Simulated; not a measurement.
# Elastic constants of TiOs at 25 GPa (stress–strain coefficients): input and output

The calculation used DFT PBE, scalar-relativistic, plane waves, PAW.

It can be run as:
```bash
dft run input.yaml --threads 1 --pin off --backend cpu --events-out ev --progress --plain --runs-dir out  # memory cap (--max-ram) not shown
```

Input (bare energies are in eV):
```yaml
crystal:
  lattice:
    - [3.0083472382, 0.0, 0.0]
    - [0.0, 3.0083472382, 0.0]
    - [0.0, 0.0, 3.0083472382]
  atoms:
    - { symbol: Ti, position: [0.5, 0.5, 0.5] }
    - { symbol: Os, position: [0.0, 0.0, 0.0] }
basis:
  ecutwfc: 420
kpoints:
  mp_grid: { grid: [14, 14, 14] }
hamiltonian:
  xc: pbe
scf:
  occupations: { method: fermi_dirac, width: 0.15 }
output:
  forces: true
  stress: true
  eigenvalues: true
elastic:
  mode: relaxed_ion
  amplitude: 0.005
```

From the output:
```
--- Elastic constants: 2 strain directions × 4 members + reference (group order 48) ---
  dense FFT box of the reference and of every strained cell: 24×24×24
  strains applied: 11, 23; error gains: componentwise 1.00 (the most a stress slope's error grows in a printed constant), spectral 1.73 (1 for all six strains in a standard setting)
  C = ∂σ_k/∂η_j (tension-positive GPa; Voigt order 11 22 33 23 13 12):
       601.359    221.362    221.362     -0.000     -0.000     -0.000
       221.362    601.359    221.362     -0.000     -0.000     -0.000
       221.362    221.362    601.359     -0.000     -0.000     -0.000
        -0.000     -0.000     -0.000    154.309      0.000      0.000
        -0.000     -0.000      0.000      0.000    154.309      0.000
         0.000     -0.000      0.000      0.000      0.000    154.309
  reference stress σ⁰ (GPa):    -25.000    -25.000    -25.000     -0.000     -0.000     -0.000
  C* (energy form; C + prestress term) asymmetry max|C*_kj − C*_jk| = 1.137e-13 GPa — a small one proves nothing (zero by symmetry where the batch's group is 432, −43m or m−3m); a large one is finite-difference/SCF noise where every solve ...
  moduli (Voigt/Reuss/Hill, GPa): K = 348.03/348.03/348.03   G = 168.59/166.85/167.72   E = 433.51   ν = 0.292
  mechanically stable: yes (min eigenvalue of sym C = 154.31 GPa)
  strain η (Voigt 11):  stress-route row diagonal C_11 = 601.36 GPa, energy-path curvature d²(F+E_count+ΔE)/dδ²/Ω₀ = 601.35 GPa
    cells at ±δ against ±2δ: C11 601.45 and 601.72 GPa, apart by 0.04 % of the column's largest entry
         δ    σ_11 (GPa) F (eV) n_scf n_hpsi n_pw
    -1.000e-2     -31.2168      -13885.4132412       8   99809    552   relax 0 steps, max|allowed force component| 2.37e-30 eV/Å
    -5.000e-3     -28.0575      -13885.4384145       4   76346    552   relax 0 steps, max|allowed force component| 2.52e-29 eV/Å
     5.000e-3     -22.0430      -13885.4809265       4   79335    554   relax 0 steps, max|allowed force component| 1.26e-29 eV/Å
     1.000e-2     -19.1825      -13885.4984329       7   82024    554   relax 0 steps, max|allowed force component| 9.27e-30 eV/Å
  strain η (Voigt 23):  stress-route row diagonal C_44 = 154.31 GPa, energy-path curvature d²(F+E_count+ΔE)/dδ²/Ω₀ = 166.77 GPa
    cells at ±δ against ±2δ: C44 154.31 and 154.32 GPa, apart by 0.00 % of the column's largest entry
         δ    σ_23 (GPa) F (eV) n_scf n_hpsi n_pw
    -1.000e-2      -1.5432      -13885.4595306       7  144414    552   relax 0 steps, max|allowed force component| 8.70e-29 eV/Å
    -5.000e-3      -0.7716      -13885.4605952       4  115335    552   relax 0 steps, max|allowed force component| 5.84e-29 eV/Å
     5.000e-3       0.7716      -13885.4605952       3  112334    552   relax 0 steps, max|allowed force component| 1.26e-29 eV/Å
     1.000e-2       1.5432      -13885.4595306       6  127454    552   relax 0 steps, max|allowed force component| 1.49e-28 eV/Å
```

In a metal, frequencies and elastic constants depend on the k mesh and the smearing, soft modes and shear constants most. Spin–orbit coupling is left out, which can shift energies with elements as heavy as these. Other phases may be more stable at this pressure.

Time and hardware: the PBE elastic-constant run behind this (2 atoms in its input) took 42 s of wall time on one thread (processor not recorded). The program was a development build.
